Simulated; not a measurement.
EuSe, space group Pm-3m, a comparison of functionals at one structure

Computed with the Python package of the program (0.2.0).

The script, `euse.py`:
```python
# -*- coding: utf-8 -*-
"""One structure of EuSe under several functionals."""

import csv
import warnings

import dft as az

warnings.simplefilter("ignore", az.DeckWarning)

system = (
    az.Lattice.of([3.776022, 0.0, 0.0], [0.0, 3.776022, 0.0], [0.0, 0.0, 3.776022])
    .atom("Eu", [0.0, 0.0, 0.0])
    .atom("Se", [0.5, 0.5, 0.5])
    .moments(Eu=9.1)
)

setup = system.calculation()
setup = setup.basis(320)
setup = setup.accuracy("medium")
setup = setup.kpoints(8, 8, 8, center="gamma")
setup = setup.occupations(az.OccupationsMethod.METHFESSEL_PAXTON, width=0.05)
setup = setup.spin("collinear")
setup = setup.initial_density(normalization="atom").scf(lower_state_search="off")
setup = setup.forces()
setup = setup.stress()

rows = []
for value in ["revpbe", "pbe", "rpbe"]:
    rep = setup.functional(value).run(threads=1, backend="cpu").report
    rows.append((value, rep["free_energy_ev"] / len(rep["lattice"]["sites"]), rep["n_iterations"], sum(rep["stress_gpa"][i][i] for i in range(3)) / 3, max(abs(f) for row in rep["forces_ev_ang"] for f in row), rep["magnetization_mub"], rep["n_kpoints"]))

with open("xc.csv", "w", newline="") as handle:
    writer = csv.writer(handle)
    writer.writerow(["functional", "F/atom (eV)", "iterations", "P (GPa)", "max force (eV/A)", "moment (muB)", "k-points"])
    writer.writerows([round(v, 5) if isinstance(v, float) else v for v in row] for row in rows)
print(open("xc.csv").read())
```

`python euse.py` gives:
```text
functional,F/atom (eV),iterations,P (GPa),max force (eV/A),moment (muB),k-points
revpbe,-7125.499,14,0.10043,0.0,7.0,35
pbe,-7119.51245,14,-1.51653,0.0,7.0,35
rpbe,-7127.91949,14,0.68666,0.0,7.0,35
```

What to keep in mind:
- The cutoff lies under the one recommended for these potentials.
- Open f shells: without a Hubbard U, without spin-orbit coupling; the state reached hangs on the start and needn't be the lowest.
- Without U the f states sit at the Fermi level and can close a real gap.
- Under the recommended cutoff a pressure can be off by several GPa, even in sign.
- For a metal this k-point mesh is coarse: on a finer one energies can move by several to tens of meV an atom and pressures by half a GPa or more, differences at one mesh by less.
- The overall sign of a collinear moment is arbitrary, and semilocal functionals can give small moments to compounds that are paramagnetic.
- Forces vanish by symmetry here and test nothing.
- Pressure is positive in compression.
- This cell is a computed structure, which may not be the phase found in nature.
- Total energies of different functionals can't be compared; pressures, moments and gaps at this one structure can.
- The script silences the warnings on its input, which a real study should read.
- Cost: roughly 17 core-seconds.

(A comment or docstring line of the script was reworded after the run, the code is as it ran; lines on the test bed's own set-up are left out of the output.)
